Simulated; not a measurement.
The system is YSi.

```
Y Si
1.0
     2.14330   -5.28377    0.00000
     2.14330    5.28377    0.00000
     0.00000    0.00000    3.83365
Y Si
2 2
Direct
  0.85937 0.14063 0.25000
  0.14063 0.85937 0.75000
  0.57552 0.42448 0.25000
  0.42448 0.57552 0.75000
```

The cell is a database's computed one.

Base run:

- Program: an electronic-structure code
- Functional: r2SCAN
- Potentials or basis: built-in PAW
- Cutoff: 500 eV (not typed: the program's choice for these potentials)
- k mesh: 7 × 7 × 7
- Occupations: fermi-dirac, width 0.05 eV
- Spin: no spin polarisation

Its results: band gap on the k mesh none (metal or under the smearing width); pressure 0.1 GPa; largest force 0.043 eV/Å.

**Question.** After a change of settings the same cell gave: band gap on the k mesh none (metal or under the smearing width); pressure 12.3 GPa; largest force 0.502 eV/Å. Which change was it?
A. functional from r2SCAN to PBEsol; cutoff from 500 eV (not typed: the program's choice for these potentials) to 420 eV (not typed: the program's choice for these potentials); hubbard terms from none to Y d U = 6.2 eV; hubbard projectors from none to ortho-atomic (the default)
B. hubbard terms from none to Y d U = 8 eV; hubbard projectors from none to ortho-atomic (the default)
C. functional from r2SCAN to PBE; cutoff from 500 eV (not typed: the program's choice for these potentials) to 250 eV
D. functional from r2SCAN to PBE; cutoff from 500 eV (not typed: the program's choice for these potentials) to 420 eV (not typed: the program's choice for these potentials); k mesh from 7 × 7 × 7 to 9 × 9 × 10

**Answer.** B.

Caveats: the PAW data sets come from PBE, with cores solved anew for the run's functional, which leaves a small shift of forces and pressure; U without spin polarisation on a metal has little footing (some runs); the U is typed as a test and isn't derived for this compound (some runs).

Wall times with 4 atoms in the input: PBE single point (2 runs), 4.9 to 14 s each; PBEsol+U band structure, 24 s; r2SCAN+U band structure, 44 s; r2SCAN band structure, 45 s; PBE band structure with spin-orbit coupling, 2 min. They ran on 2 threads of Intel Xeon at 2.5 GHz (Skylake/Cascade Lake). Launch command: `dft run input.yaml --threads 2 --pin off --max-ram 5120MiB --backend cpu --events-out ev --progress --plain --runs-dir out`. The times give a sense of scale, and aren't a controlled comparison. The hosts were shared, so the times are rough. The program was a development build.
